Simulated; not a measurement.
**Convergence test, HgTe**

Theory: DFT r2SCAN, scalar-relativistic, plane waves, PAW.

```
Hg Te
1.0
     4.64244    0.00600   -0.00079
    -2.31603    3.97189   -0.01288
    -0.00177   -0.03433   10.34840
Hg Te
3 3
Direct
  0.29206 0.28048 0.99477
  0.99329 0.68827 0.65326
  0.72694 0.97788 0.33837
  0.48695 0.47550 0.47800
  0.99824 0.51832 0.17566
  0.49915 0.98264 0.83729
```

```
plane-wave cutoff : 500 eV
occupation rule   : Gaussian smearing, 0.02 eV
spin treatment    : unpolarised
```

The atoms are held and the k-point mesh is swept. Energies are extrapolated to zero smearing and count from the reference run, 6×6×4. The cell was strained and its atoms displaced at random, so that forces don't vanish. The meshes are Γ-centred. Spin–orbit coupling is left out. Pressure is positive in compression.

Times are rough; the reference took 83 s on 1 thread of Oxide Virtual Turin-like Processor (Zen 5), on a shared host, peak memory 1.3 GiB.

```csv
mesh,ΔE (meV/atom),P (GPa),largest change of a force component (eV/Å),gap on mesh (eV),irreducible points,wall time (s)
1×1×1,2063,19.52,0.797,1.039,1,15
2×2×1,?,?,?,?,?,?
4×4×2,5.73,2.21,0.013,0.610,20,30
6×6×2,1.36,2.14,0.008,0.610,40,70
6×6×4,0.00,2.12,0.000,0.611,76,83
```

Problem. Fill in the withheld rows.

Solution. The withheld rows:

```json
{"mesh": "2×2×1", "ΔE (meV/atom)": "199", "P (GPa)": "4.63", "largest change of a force component (eV/Å)": "0.169", "gap on mesh (eV)": "0.655", "irreducible points": "4", "wall time (s)": "15"}
```

This form isn't the usual stable structure of the compound.